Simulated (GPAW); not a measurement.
A run of GPAW 26.7.0 is set up as follows.

The input run.py:

```python
from ase.dft.bandgap import bandgap
from ase.io import read, write
from ase.units import GPa
from gpaw import GPAW, PW, setup_paths

setup_paths.insert(0, '.')

atoms = read('POSCAR')
atoms.set_initial_magnetic_moments([1.0, 1.0, 1.0, 0.0, 0.0])

calc = GPAW(mode=PW(800),
            xc='PBEsol',
            kpts={'size': (7, 7, 7), 'gamma': True},
            occupations={'name': 'methfessel-paxton', 'order': 0, 'width': 0.02},
            nbands=53,
            convergence={'density': 1e-05, 'energy': 1e-05},
            maxiter=150,
            txt='gpaw.txt')
atoms.calc = calc
energy = atoms.get_potential_energy()
forces = atoms.get_forces()
stress = atoms.get_stress()
calc.write('gs.gpw')
write('result.traj', atoms)
print(f'Energy: {energy:.6f} eV')
print('Forces (eV/A):')
print(forces.round(4))
print('Stress (GPa):', (stress / GPa).round(3))
print('Moments:', calc.get_magnetic_moments().round(3))
print('Fermi level:', round(calc.get_fermi_level(), 4), 'eV')
print(f'Gap: {bandgap(calc)[0]:.4f} eV, direct: {bandgap(calc, direct=True)[0]:.4f} eV')
```

Contents of POSCAR:

```
MgNi3C
1.0
    3.8089000000      0.0000000000      0.0000000000
    0.0000000000      3.8089000000      0.0000000000
    0.0000000000      0.0000000000      3.8089000000
Ni Mg C
3 1 1
Direct
    0.5000000000      0.5000000000      0.0000000000
    0.5000000000      0.0000000000      0.5000000000
    0.0000000000      0.5000000000      0.5000000000
    0.0000000000      0.0000000000      0.0000000000
    0.5000000000      0.5000000000      0.5000000000
```

Potentials or basis: PAW data sets generated in the run's folder for this functional, pw.

Launch:

```bash
$ gpaw-setup -f PBEsol C Mg Ni
$ OMP_NUM_THREADS=1 python run.py
```

(1) What does it give for the net moment?

(2) What does it give for the band gap on the k mesh?

(3) What does it give for the pressure?

Results:

(1) 0.00 μB per cell.

(2) none (metal or under the smearing width).

(3) -3.4 GPa.

Caveat: the stock nickel data set gives pressures a few GPa off other programs.

The PBEsol single point behind this (5 atoms in its input) took 2.5 min (wall time) on one thread of Arm Neoverse V1. The host was shared, so the time is rough.
